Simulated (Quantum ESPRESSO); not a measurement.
The system is TiPbO3.

```
CELL_PARAMETERS angstrom
3.87955 0.00000 0.00000
0.00000 3.87955 0.00000
0.00000 0.00000 4.28589
ATOMIC_POSITIONS crystal
Pb 0.00000 0.00000 0.12359
Ti 0.50000 0.50000 0.58251
O 0.50000 0.50000 0.99578
O 0.50000 0.00000 0.49416
O 0.00000 0.50000 0.49416
```

The cell is a database's computed one.

- Program: Quantum ESPRESSO 7.5
- Task: single point
- Functional: PBE
- Potentials or basis: SSSP 1.3 efficiency PBE
- Cutoff: 748 eV
- Density cutoff: 5987 eV
- k mesh: 7 × 7 × 6
- Occupations: fermi-dirac, width 0.05 eV
- Spin: no spin polarisation

On this cell: pressure 3.4 GPa; largest force 0.158 eV/Å; band gap on the k mesh 1.93 eV, indirect (least direct gap 2.42 eV).

The same run follows on a disturbed copy (atoms moved at random, drawn with an rms of 0.05 Å):

```
CELL_PARAMETERS angstrom
3.87955 0.00000 0.00000
0.00000 3.87955 0.00000
0.00000 0.00000 4.28589
ATOMIC_POSITIONS crystal
Pb 0.00153 0.99649 0.11786
Ti 0.49936 0.50754 0.56637
O 0.51828 0.49641 0.00701
O 0.50552 0.00623 0.49219
O 0.99524 0.50552 0.49461
```

What does the disturbed cell give?

The energy moves by +25.9 meV/atom; pressure 0.7 GPa; largest force 1.543 eV/Å; band gap on the k mesh 1.58 eV, indirect (least direct gap 2.24 eV).

Forces on the atoms (eV/Å):
```
Pb  -0.077  0.127 -0.450
Ti   0.115 -0.166  1.530
O   -0.347  0.189 -1.415
O   -0.182 -0.148  0.188
O    0.492 -0.002  0.148
```

Stress tensor (GPa, compression positive):
```
 3.27  0.03 -0.33
 0.03  3.11 -0.17
-0.33 -0.17 -4.29
```

Caveats: spin-orbit coupling is left out, which as a rule narrows the gap of such compounds by several tenths of an eV; an odd mesh through Γ misses points on the zone boundary, where band edges often lie.

Timing: of two timed runs behind this (PBE single point; inputs of 5 atoms), the shorter took 74 s of wall time and the longer 4 min, on one thread of Intel Xeon Platinum 8488C (Sapphire Rapids). Launch command of the longer: `OMP_NUM_THREADS=1 pw.x -in pw.in > pw.out`. The hosts were shared, so the times are rough.
